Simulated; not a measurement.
# Ti$_{3}$Nb: what symmetry allows forces and stress to be

```
CELL_PARAMETERS angstrom
3.84273 0.00000 -0.09118
0.00000 4.21424 0.00000
-0.09118 0.00000 4.21523
ATOMIC_POSITIONS crystal
Ti 0.00000 0.48273 0.50000
Ti 0.50000 0.91659 0.50000
Ti 0.50000 0.58432 0.00000
Nb 0.00000 0.01635 0.00000
```

All numbers below come from an electronic-structure code, DFT PBE, scalar-relativistic, plane waves, PAW.

Plane waves to 420 eV, a k mesh through Γ of 10×10×10 on the computed 4-atom cell and Gaussian smearing (0.10 eV); no spin polarisation.

This distorted cell has space group P2, with 2 operations.

**Question.** Without a calculation: in which directions can each atom feel a force?

**Answer.** A force must be left unchanged by every operation that keeps its atom in place, so it lies in the space that those operations leave fixed. Atoms that the group maps onto each other feel forces of one size.
| atom | site symmetry | operations at the site | equivalent to atom | allowed force (Cartesian) |
| --- | --- | --- | --- | --- |
| Ti1 | 2 | 2 | 1 | along (0.00, 1.00, 0.00) |
| Ti2 | 2 | 2 | 2 | along (0.00, 1.00, 0.00) |
| Ti3 | 2 | 2 | 3 | along (0.00, 1.00, 0.00) |
| Nb4 | 2 | 2 | 4 | along (0.00, 1.00, 0.00) |

That leaves 4 independent force components of 12, tied by 1 condition that the forces sum to zero, so 3 remain. A relaxation in this cell that keeps the symmetry moves the atoms in these directions alone.

**Question.** And the stress tensor?

**Answer.** It must be invariant under the point group, which leaves 4 independent components: yz, xy vanish.

**Question.** Do the computed values obey this?

**Answer.** Yes. Forces (eV/Å):
```
Ti1  0.000 -0.627  0.000
Ti2  0.000  2.759  0.000
Ti3  0.000 -2.934  0.000
Nb4  0.000  0.802  0.000
```

Stress (GPa, compression positive, xx yy zz yz xz xy): 1.94 12.25 10.77 0.00 2.28 0.00. The program imposes the same operations on density, forces and stress, so this confirms the analysis and is no independent test of the calculation.

Timing: the PBE single point behind this (4 atoms in its input) took 31 s of wall time on one thread (processor not recorded). The program was a development build.
